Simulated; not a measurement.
K2Se (Fm-3m) from a database of computed structures, relaxed with r2SCAN: it is cubic, Fm-3m (No. 225); a = 7.681 Å in the conventional setting, 37.76 Å³ an atom. Around K lie 4 Se at 3.33 Å; around Se lie 8 K at 3.33 Å. One-shot G0W0@r2SCAN on a 4×4×4 mesh (contour deformation, no spin-orbit coupling), from an r2SCAN gap of 2.544 eV over the mesh points (the G0W0 gap is indirect on the mesh); the number N of bands summed and the screening cutoff rise together. Spin-unpolarised throughout; all numbers are computed.

```tsv
N	cutoff (eV)	1000/N	G0W0 gap (eV)
355	120	2.817	3.864
856	220	1.168	3.951
```

Task: Lay a straight line in 1000/N through these rows.

Result: The slope is -0.0528 eV per unit of 1000/N and the intercept 4.013 eV.

Task: Predict the gap at N = 1559 (300 eV).

Result: 4.013 + (-0.0528) × 0.641 = 3.979 eV; the run gives 3.972 eV, -0.007 eV from the line.

Task: With that run's result added, what limit do the last two rows suggest?

Result: Their slope is (3.972 − 3.951)/(0.641 − 1.168) = -0.0398, which meets 1/N = 0 at 4.00 eV, against 4.013 eV from the first line. The slope flattens, so the first line overshoots; the k mesh isn't extrapolated.

Spin-orbit coupling is left out.

Time and hardware: 3 timed runs behind this (inputs of 3 atoms) took 7.7 to 68 s of wall time each, on one NVIDIA H100 GPU, with 2 threads of AMD EPYC 7R13 (Zen 3). The hosts were shared, and the program was a development build.
